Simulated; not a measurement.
## Structures of SiSe2: which is lowest?

Plane-wave DFT with scalar-relativistic PAW potentials, cutoff 420 eV, Γ-centred meshes chosen by cell and gap, Gaussian smearing with energies taken to zero width. Every cell was relaxed (cell and atoms) in a run of its own, within the symmetry of its start. Functional: LDA.

Relaxed structures (starts from databases or built by putting these elements on another compound's sites):
A. Fddd, 12 atoms in the computed cell, a = 5.983 Å, b = 13.522 Å, c = 19.087 Å; sites (symmetry × multiplicity) Si ..2 × 16, Se -1 × 16 + .2. × 16; start: built
B. I4/mmm, 12 atoms in the computed cell, a = 12.168 Å, c = 7.264 Å; sites (symmetry × multiplicity) Si m.2m × 8, Se ..2/m × 8 + m2m. × 8; start: built

**Question.** Rank them by energy. Could pressure change the order?

**Answer.**
```csv
structure,group,E − E(lowest) (meV/atom),V (Å³/atom),gap on mesh (eV)
A,Fddd,0.0,32.17,0.00
B,I4/mmm,172,44.82,0.00
```

A is lowest, 172 meV/atom under B. The lowest is also the densest of these, so pressure wouldn't bring one of the others in at first order. Other structures may lie lower than all of these, and vibrations aren't counted.

Cost: of two timed runs behind this (LDA cell relaxation; inputs of 12 atoms), the shorter took 2.7 min of wall time and the longer 5.7 min, on 2 threads of Arm Neoverse V2 or Intel Xeon Platinum 8488C (Sapphire Rapids). The hosts were shared, and the program was a development build.
